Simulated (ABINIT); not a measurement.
# Si (P-1) in ABINIT: further runs

Aim: see how the results for Si move with the level of theory and the settings. Levels: PW91, SCAN. Tasks: single point.

All numbers are computed with ABINIT 10.8.3 (patched build); they aren't measurements. Logs are shortened: lines on timing, memory, paths and dates and some standing lists are left out, and cuts for length are marked. The log counts tension as positive stress, the text compression.

## Step 1: Starting point

The typed cell holds 2 atoms: a = 4.390 Å, b = 4.317 Å, c = 3.989 Å, α = 54.32°, β = 61.08°, γ = 48.94°.

## Step 2: Single point, PW91

Contents of run.abi:

```
pp_dirpath "./"
pseudos "Si.upf"

acell 4.3897154273 4.3166584156 3.9889980227 Angstrom
rprim
     0.0333311515     0.6230436836     0.7814765528
     0.6578896930     0.0797141601     0.7488837056
     0.7429467859     0.6670667934     0.0552446050
ntypat 1
znucl 14
natom 2
typat 1 1
xcart
     5.8817125224     5.2100970844     6.7685388025
     8.1726828847     8.3487147648     9.4913862949
chkprim 0
chksymtnons 0
tolsym 1.0e-6

ecut 18.0

kptopt 1
ngkpt 6 7 6
nshiftk 1
shiftk 0.0 0.0 0.0

ixc -109134

nband 8
occopt 3
tsmear 0.00183747

nstep 100
tolvrs 1.0e-10

iomode 3
prtwf 0
prtden 0
prteig 0
prtebands 0
enunit 2
```

Potentials or basis: PseudoDojo NC SR PBE v0.5 stringent.

The run is started by

```sh
> abinit run.abi > log 2>&1
```

run.abo:

```text
.Version 10.8.3 of ABINIT
 Symmetries : space group P-1 (#  2); Bravais aP (primitive triclinic)
================================================================================
 Values of the parameters that define the memory need of the present run
     intxc =       0    ionmov =       0      iscf =       7    lmnmax =       6
     lnmax =       6     mgfft =      32  mpssoang =       3    mqgrid =    3001
     natom =       2  nloc_mem =       1    nspden =       1   nspinor =       1
    nsppol =       1      nsym =       2    n1xccc =    2501    ntypat =       1
    occopt =       3   xclevel =       2
       mpw =        1137          nfft =       30720          nkpt =         128
================================================================================
================================================================================

--------------------------------------------------------------------------------
------------- Echo of variables that govern the present computation ------------
--------------------------------------------------------------------------------
 -outvars: echo values of preprocessed input variables --------
            acell      8.2953599283E+00  8.1573021846E+00  7.5381137797E+00 Bohr
              amu      2.80855000E+01
          chkprim           0
      chksymtnons           0
             ecut      1.80000000E+01 Hartree
           enunit           2
                       outvar_i_n : Printing only first  50 k-points.
              ixc     -109134
                       outvar_i_n : Printing only first  50 k-points.
         kptrlatt        6    0    0      0    7    0      0    0    6
          kptrlen      4.47697533E+01
            natom           2
            nband           8
            ngfft          32      32      30
             nkpt         128
            nstep         100
             nsym           2
           ntypat           1
                       prtocc : prtvol=0, do not print more k-points.
           occopt           3
           prtden           0
        prtebands           0
           prteig           0
            prtwf           0
            rprim      3.3331151500E-02  6.2304368360E-01  7.8147655280E-01
                       6.5788969300E-01  7.9714160100E-02  7.4888370560E-01
                       7.4294678590E-01  6.6706679340E-01  5.5244605000E-02
          spgroup           2
           tolsym      1.00000000E-06
           tolvrs      1.00000000E-10
           tsmear      1.83747000E-03 Hartree
            typat      1  1
                       outvars : Printing only first  50 k-points.
           xangst      3.1124682258E+00  2.7570646418E+00  3.5817564830E+00
                       4.3247975316E+00  4.4179495909E+00  5.0226253237E+00
            xcart      5.8817125224E+00  5.2100970844E+00  6.7685388025E+00
                       8.1726828847E+00  8.3487147648E+00  9.4913862949E+00
             xred      4.7221229968E-01  5.7439904959E-01  4.7649588974E-01
                       7.7778769947E-01  6.7560094952E-01  7.7350410956E-01
            znucl       14.00000

================================================================================

 chkinp: Checking input parameters for consistency.

================================================================================
== DATASET  1 ==================================================================

--- !DatasetInfo
iteration_state: {dtset: 1, }
dimensions: {natom: 2, nkpt: 128, mband: 8, nsppol: 1, nspinor: 1, nspden: 1, mpw: 1137, }
cutoff_energies: {ecut:  18.0, pawecutdg:  -1.0, }
electrons: {nelect:   8.00000000E+00, charge:   0.00000000E+00, occopt:   3.00000000E+00, tsmear:   1.83747000E-03, }
meta: {optdriver: 0, ionmov: 0, optcell: 0, iscf: 7, paral_kgb: 0, }
...

 Real(R)+Recip(G) space primitive vectors, cartesian coordinates (Bohr,Bohr^-1):
 R(1)=  0.2764939  5.1683716  6.4826293  G(1)= -0.0987961  0.1037612  0.0757470
 R(2)=  5.3666050  0.6502525  6.1088707  G(2)=  0.0987893 -0.1174315  0.0894105
 R(3)=  5.6004174  5.0284254  0.4164401  G(3)=  0.0887708  0.1074061 -0.0894173
 Unit cell volume ucvol=  3.0818216E+02 bohr^3
 Angles (23,13,12)=  5.43153599E+01  6.10826550E+01  4.89415438E+01 degrees

 getcut: wavevector=  0.0000  0.0000  0.0000  ngfft=  32  32  30
         ecut(hartree)=     18.000   => boxcut(ratio)=   2.02072

--- Pseudopotential description ------------------------------------------------
- pspini: atom type   1  psp file is ./Si.upf
12 -101130 2 -1 1510                          pspcod,pspxc,lmax,lloc,mmax
     nproj     2     2     2

   1.49491450E+02                                ecore*ucvol(ha*bohr**3)
--------------------------------------------------------------------------------

================================================================================

--- !BeginCycle
iteration_state: {dtset: 1, }
solver: {iscf: 7, nstep: 100, nline: 4, wfoptalg: 0, }
tolerances: {tolvrs: 1.00E-10, }
...

     iter   Etot(hartree)      deltaE(h)  residm     vres2
 ETOT  1  -8.4313148345517    -8.431E+00 2.917E-02 6.050E+00
 ETOT  2  -8.4370178037979    -5.703E-03 2.965E-03 1.064E-01
 ETOT  3  -8.4370396285684    -2.182E-05 1.276E-03 8.823E-03
 ETOT  4  -8.4370410304680    -1.402E-06 1.021E-03 4.043E-04
 ETOT  5  -8.4370410751411    -4.467E-08 1.570E-04 6.385E-06
 ETOT  6  -8.4370410758005    -6.594E-10 2.857E-04 1.497E-07
 ETOT  7  -8.4370410758163    -1.589E-11 3.865E-05 7.067E-09
 ETOT  8  -8.4370410758172    -8.491E-13 4.686E-05 1.432E-10
 ETOT  9  -8.4370410758172    -1.954E-14 8.769E-06 1.581E-12

 At SCF step    9       vres2   =  1.58E-12 < tolvrs=  1.00E-10 =>converged.

 Cartesian components of stress tensor (hartree/bohr^3)
  sigma(1 1)=  2.28275588E-04  sigma(3 2)=  1.34235112E-04
  sigma(2 2)=  1.31701150E-04  sigma(3 1)=  1.38261241E-04
  sigma(3 3)=  4.61675730E-04  sigma(2 1)=  1.13736631E-05

--- !ResultsGS
iteration_state: {dtset: 1, }
comment   : Summary of ground state results
lattice_vectors:
- [  0.2764939,   5.1683716,   6.4826293, ]
- [  5.3666050,   0.6502525,   6.1088707, ]
- [  5.6004174,   5.0284254,   0.4164401, ]
lattice_lengths: [   8.29536,    8.15730,    7.53811, ]
lattice_angles: [ 54.315,  61.083,  48.942, ] # degrees, (23, 13, 12)
lattice_volume:   3.0818216E+02
convergence: {deltae: -1.954E-14, res2:  1.581E-12, residm:  8.769E-06, diffor: null, }
etotal    :  -8.43704108E+00
entropy   :   0.00000000E+00
fermie    :   1.35569121E-01
cartesian_stress_tensor: # hartree/bohr^3
- [  2.28275588E-04,   1.13736631E-05,   1.38261241E-04, ]
- [  1.13736631E-05,   1.31701150E-04,   1.34235112E-04, ]
- [  1.38261241E-04,   1.34235112E-04,   4.61675730E-04, ]
pressure_GPa:  -8.0580E+00
xred      :
- [  4.7221E-01,   5.7440E-01,   4.7650E-01, Si]
- [  7.7779E-01,   6.7560E-01,   7.7350E-01, Si]
cartesian_forces: # hartree/bohr
- [ -7.08515056E-03,   1.60869537E-02,  -1.57041515E-02, ]
- [  7.08515056E-03,  -1.60869537E-02,   1.57041515E-02, ]
force_length_stats: {min:   2.35713770E-02, max:   2.35713770E-02, mean:   2.35713770E-02, }
...

 Integrated electronic density in atomic spheres:
 ------------------------------------------------
 Atom  Sphere_radius  Integrated_density
    1        2.00000          1.64078505
    2        2.00000          1.64136215
================================================================================

 ----iterations are completed or convergence reached----

 Mean square residual over all n,k,spin=   30.803E-09; max=  87.691E-07
 reduced coordinates (array xred) for    2 atoms
       0.472212299681      0.574399049595      0.476495889738
       0.777787699474      0.675600949518      0.773504109564
 rms dE/dt=  7.5009E-02; max dE/dt=  1.2350E-01; dE/dt below (all hartree)
    1       0.020619838180      0.123497253535     -0.034672407421
    2      -0.020619838180     -0.123497253535      0.034672407421

 cartesian coordinates (angstrom) at end:
    1      3.11246822582535     2.75706464178622     3.58175648296578
    2      4.32479753158624     4.41794959086437     5.02262532373073

 cartesian forces (hartree/bohr) at end:
    1     -0.00708515055723     0.01608695374490    -0.01570415148522
    2      0.00708515055723    -0.01608695374490     0.01570415148522
 frms,max,avg= 1.3608941E-02 1.6086954E-02   0.000E+00  0.000E+00  0.000E+00 h/b

 cartesian forces (eV/Angstrom) at end:
    1     -0.36433309028109     0.82722442151997    -0.80753993787905
    2      0.36433309028109    -0.82722442151997     0.80753993787905
 frms,max,avg= 6.9979988E-01 8.2722442E-01   0.000E+00  0.000E+00  0.000E+00 e/A
 length scales=  8.295359928269  8.157302184579  7.538113779691 bohr
              =  4.389715427300  4.316658415600  3.988998022700 angstroms
 Fermi (or HOMO) energy (hartree) =   0.13557   Average Vxc (hartree)=  -0.32920
 Eigenvalues (hartree) for nkpt= 128  k points:
 kpt#   1, nband=  8, wtk=  0.00397, kpt=  0.0000  0.0000  0.0000 (reduced coord)
  -0.28584    0.08099    0.09527    0.12978    0.20636    0.20828    0.23692    0.25372
      occupation numbers for kpt#   1
   2.00000    2.00000    2.00000    1.91807    0.00000    0.00000    0.00000    0.00000
 prteigrs : prtvol=0 or 1, do not print more k-points.

 Fermi (or HOMO) energy (eV) =   3.68902   Average Vxc (eV)=  -8.95790
 Eigenvalues (   eV  ) for nkpt= 128  k points:
 kpt#   1, nband=  8, wtk=  0.00397, kpt=  0.0000  0.0000  0.0000 (reduced coord)
  -7.77813    2.20393    2.59229    3.53136    5.61532    5.66756    6.44685    6.90408
 prteigrs : prtvol=0 or 1, do not print more k-points.

--- !EnergyTerms
iteration_state     : {dtset: 1, }
comment             : Components of total free energy in Hartree
kinetic             :  2.85947494626324E+00
hartree             :  5.10060749237043E-01
xc                  : -2.99963980053345E+00
Ewald energy        : -8.13550480451617E+00
psp_core            :  4.85074961177998E-01
local_psp           : -2.28948942022705E+00
non_local_psp       :  1.13327772070753E+00
internal            : -8.43674564789086E+00
'-kT*entropy'       : -2.95427926359415E-04
total_energy        : -8.43704107581721E+00
total_energy_eV     : -2.29583583487269E+02
band_energy         : -3.81377033372023E-01
...

 Cartesian components of stress tensor (hartree/bohr^3)
  sigma(1 1)=  2.28275588E-04  sigma(3 2)=  1.34235112E-04
  sigma(2 2)=  1.31701150E-04  sigma(3 1)=  1.38261241E-04
  sigma(3 3)=  4.61675730E-04  sigma(2 1)=  1.13736631E-05

-Cartesian components of stress tensor (GPa)         [Pressure= -8.0580E+00 GPa]
- sigma(1 1)=  6.71609966E+00  sigma(3 2)=  3.94933334E+00
- sigma(2 2)=  3.87478161E+00  sigma(3 1)=  4.06778614E+00
- sigma(3 3)=  1.35829689E+01  sigma(2 1)=  3.34624720E-01

== END DATASET(S) ==============================================================
================================================================================

 -outvars: echo values of variables after computation  --------
            acell      8.2953599283E+00  8.1573021846E+00  7.5381137797E+00 Bohr
           etotal     -8.4370410758E+00
            fcart     -7.0851505572E-03  1.6086953745E-02 -1.5704151485E-02
                       7.0851505572E-03 -1.6086953745E-02  1.5704151485E-02
            rprim      3.3331151500E-02  6.2304368360E-01  7.8147655280E-01
                       6.5788969300E-01  7.9714160100E-02  7.4888370560E-01
                       7.4294678590E-01  6.6706679340E-01  5.5244605000E-02
           strten      2.2827558777E-04  1.3170114987E-04  4.6167573016E-04
                       1.3423511199E-04  1.3826124082E-04  1.1373663058E-05
           xangst      3.1124682258E+00  2.7570646418E+00  3.5817564830E+00
                       4.3247975316E+00  4.4179495909E+00  5.0226253237E+00
             xred      4.7221229968E-01  5.7439904959E-01  4.7649588974E-01
                       7.7778769947E-01  6.7560094952E-01  7.7350410956E-01
 Calculation completed.
```

Run time: 31 s. Hardware: 1 thread of Arm Neoverse V1, shared host; peak memory 0.07 GiB.

Results:

* Free energy: -229.5836 eV
* Pressure: -8.1 GPa
* Largest force: 1.212 eV/Å
* Band gap on the k mesh: none (metal or under the smearing width)
* Valence electrons inside the program's atomic spheres: Si 1.64 (radii [1.0584] Å)

Forces in eV/Å, atoms in the order of the input:
```
Si  -0.364  0.827 -0.808
Si   0.364 -0.827  0.808
```

Stress tensor (GPa, compression positive):
```
 -6.72  -0.33  -4.07
 -0.33  -3.87  -3.95
 -4.07  -3.95 -13.58
```

Caveat: this build's PW91 may differ from other programs'; the potentials were made for another functional, which shifts forces and pressure.

## Step 3: Single point, SCAN (atoms moved at random)

Contents of run.abi:

```
# Pseudopotentials
pp_dirpath "./"
pseudos "Si.GGA_PBE-JTH.xml"

# Structure
acell 3*1.0 Angstrom
rprim
     0.1463142700     2.7349844700     3.4304596800
     2.8398850800     0.3440988000     3.2326751500
     2.9636132600     2.6609281200     0.2203706200
ntypat 1
znucl 14
natom 2
typat 1 1
xcart
     5.9018884879     5.2216836592     6.7664630843
     8.1468431166     8.3276280945     9.4845135397
chkprim 0
chksymtnons 0
tolsym 1.0e-6

# Plane-wave basis
ecut 16.9
pawecutdg 33.8

# k points
kptopt 1
ngkpt 6 7 6
nshiftk 1
shiftk 0.0 0.0 0.0

# Exchange and correlation
ixc -263267
usekden 1
pawxcdev 0

# Bands and occupations
nband 8
occopt 3
tsmear 0.05 eV

# SCF cycle
nstep 100
tolvrs 1.0e-7

# Output
iomode 3
prtwf 0
prteig 0
prtebands 0
enunit 1
prtden 1
prtvha 1
prtvclmb 1
prtpot 1
```

Potentials or basis: JTH PAW PBE v2.0.

The run is started by

```sh
> abinit run.abi > log 2>&1
```

It took 2.2 min on 1 thread of Arm Neoverse V1, shared host; peak memory 0.15 GiB.

The run converged. Its results:

```yaml
Free_energy: -120.7635 eV
Pressure: -10.9 GPa
Largest_force: 1.318 eV/Å
Band_gap_on_the_k_mesh: none (metal or under the smearing width)
Valence_electrons_inside_the_program's_atomic_spheres: Si 1.42 (radii [1.0104] Å)
```

Forces in eV/Å, atoms in the order of the input:
```
Si  -0.754  0.705 -0.819
Si   0.754 -0.705  0.819
```

Stress tensor (GPa, compression positive):
```
 -9.83  -1.61  -3.34
 -1.61  -5.24  -4.73
 -3.34  -4.73 -17.61
```

Levels at points of the mesh, in eV from the Fermi level:
```
           k point  band 1  band 2  band 3  band 4  band 5  band 6  band 7  band 8
(0.00, 0.00, 0.00)  -12.06   -1.84   -1.24    0.06    2.06    2.12    2.97    3.36
(0.50, 0.00, 0.00)   -9.79   -7.41   -1.97   -0.36    0.38    2.19    5.71    6.75
(0.00, 0.00, 0.50)   -9.52   -7.67   -3.20   -0.37    0.55    2.55    5.37    7.41
(0.50, 0.00, 0.50)   -7.84   -7.09   -4.01   -3.45   -0.70    0.01    6.54    6.68
```

Caveat: totals of a meta-GGA on PAW files have another zero than those of a GGA; the PAW data sets were made with another functional, which shifts forces and pressure a little.
